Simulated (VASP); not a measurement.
MgSe:

```
CELL_PARAMETERS angstrom
0.00000 2.72550 2.72550
2.72550 0.00000 2.72550
2.72550 2.72550 0.00000
ATOMIC_POSITIONS crystal
Se 0.50000 0.50000 0.50000
Mg 0.00000 0.00000 0.00000
```

Base run:

* Program: VASP 6.6.1
* Functional: PBE0
* Potentials or basis: VASP PAW PBE potentials, release 64 (Se, Mg)
* Cutoff: 520 eV
* k mesh: 6 × 6 × 6
* Occupations: gaussian, width 0.02 eV
* Spin: no spin polarisation

Its results: band gap on the k mesh 3.34 eV, indirect (least direct gap 4.25 eV); pressure 0.2 GPa.

**Question.** After a change of settings the same cell gave: band gap on the k mesh 2.46 eV, indirect (least direct gap 3.40 eV); pressure 0.4 GPa. Which change was it?
A. functional from PBE0 to r2SCAN-EpsX
B. functional from PBE0 to HSE06
C. functional from PBE0 to HSE03

**Answer.** C.

Caveats: the PAW data sets were made with another functional, which shifts forces and pressure a little.

Time and hardware: 4 timed runs behind this (inputs of 2 atoms) took 3.4 to 4.2 min of wall time each, on 4 MPI ranks of Intel Xeon 6975P-C (Granite Rapids). The hosts were shared, so the times are rough.
